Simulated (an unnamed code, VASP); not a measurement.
HgSe in VASP and in the unnamed code

INCAR

```
SYSTEM = HgSe
ALGO = Fast ; EDIFF = 1E-7
ENCUT = 520 ; GGA = PE
ISIF = 2 ; ISMEAR = 0
IVDW = 12 ; LASPH = .TRUE.
LCHARG = .FALSE. ; LREAL = .FALSE.
LWAVE = .FALSE. ; NBANDS = 16
NELM = 100 ; PREC = Accurate
SIGMA = 0.15
```

The input KPOINTS:

```
k-points
0
G
  14 14 14
  0 0 0
```

POSCAR

```
HgSe
1.0
    0.0000000000      2.9046120000      2.9046120000
    2.9046120000      0.0000000000      2.9046120000
    2.9046120000      2.9046120000      0.0000000000
Hg Se
1 1
Direct
    0.0000000000      0.0000000000      0.0000000000
    0.5000000000      0.5000000000      0.5000000000
```

Input for the unnamed code:

```yaml
crystal:
  lattice:
    - [0.0, 2.904612, 2.904612]
    - [2.904612, 0.0, 2.904612]
    - [2.904612, 2.904612, 0.0]
  atoms:
    - { symbol: Hg, position: [0.0, 0.0, 0.0] }
    - { symbol: Se, position: [0.5, 0.5, 0.5] }
basis:
  ecutwfc: 420
kpoints:
  mp_grid: { grid: [14, 14, 14] }
hamiltonian:
  xc: pbe
  dispersion: d3bj
scf:
  occupations: { method: gaussian, width: 0.15 }
output:
  forces: true
  stress: true
  eigenvalues: true
```

Measurements of this composition are mostly on another form, of space group No. 216.

Alike in both runs: task single point; functional PBE; dispersion D3(BJ); k mesh 14 × 14 × 14; occupations gaussian, width 0.15 eV; no spin polarisation.

|  | VASP | unnamed code |
| --- | --- | --- |
| version | VASP 6.6.1 | unnamed code |
| potentials or method | VASP PAW PBE potentials, release 64 (Hg, Se) | scalar-relativistic, plane waves, PAW |
| plane-wave cutoff (eV) | 520 | 420 |
| valence electrons in the cell | 18 | 36 |

VASP gave:

```
gap on the k mesh at the Fermi level (eV) : none
pressure (GPa)                            : -2.7
```

**Question.** What did the unnamed code give for the same quantities?

**Answer.** gap on the k mesh at the Fermi level (eV): none; pressure (GPa): -3.0.

A gap of «none» marks a metal or a gap that the smearing closes. The two sets of potentials don't hold the same shells in valence.

Caveats: pairwise dispersion overbinds metals, which lowers pressure and volume. The runs have no spin-orbit coupling, so splittings on Hg are missing.

How long it took:

- unnamed code: 2.3 s of wall time on 1 thread (processor not recorded), started by `dft run input.yaml --threads 1 --pin off --max-ram 1228MiB --backend cpu --events-out ev --progress --plain --runs-dir out`.

Each time is that of a single run on a host shared with other jobs, which can slow it. A time includes anything else that the run computed. The unnamed code was a development build. These times show the scale of the cost.
